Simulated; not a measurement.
**BeSO$_{4}$: do energies and stresses tell the same story?**

Level of theory: DFT r2SCAN, scalar-relativistic, plane waves, PAW.

Plane waves to 500 eV, a k mesh through Γ of 8×8×8 on the computed 6-atom cell and Gaussian smearing (0.02 eV); no spin polarisation.

Relaxed cell: I-4, a = 4.493 Å, b = 4.493 Å, c = 6.915 Å, α = 90.00°, β = 90.00°, γ = 90.00°, 6 atoms in the primitive cell. Whether it is the stable form of this composition wasn't checked.

Energies at zero smearing and pressures from the stress tensor, at volumes with shape and atoms relaxed:
```json
{"V (Å³/atom)": "10.934", "E − E(first) (meV/atom)": "0.00", "P (GPa)": "2.30"}
{"V (Å³/atom)": "11.283", "E − E(first) (meV/atom)": "-3.63", "P (GPa)": "1.06"}
{"V (Å³/atom)": "11.632", "E − E(first) (meV/atom)": "-4.77", "P (GPa)": "-0.02"}
{"V (Å³/atom)": "11.981", "E − E(first) (meV/atom)": "-3.73", "P (GPa)": "-0.95"}
{"V (Å³/atom)": "12.330", "E − E(first) (meV/atom)": "-0.79", "P (GPa)": "-1.76"}
```

**Question.** Check P = −dE/dV between neighbouring volumes, and get the bulk modulus from the pressures alone.

**Answer.** With 1 eV/Å³ = 160.2 GPa:
```
middle V (Å³/atom)  −ΔE/ΔV (GPa) mean P (GPa)
            11.109         1.669         1.681
            11.458         0.523         0.520
            11.807        -0.480        -0.488
            12.156        -1.350        -1.358
```

The two differ by 0.01 GPa at most. The mean of two end pressures misses the average over a step by about ΔV² P″/12, up to 0.01 GPa here; with that taken off 0.02 GPa remains. Around V = 11.632 Å³/atom, the two neighbours give B = −V ΔP/ΔV = 11.632 × 2.02 / 0.698 = 33.6 GPa, against B0 = 33.3 GPa from the Birch–Murnaghan fit of the energies.

Cost: 6 runs of about 17 core-minutes in all, on Arm Neoverse V2 (shared hosts).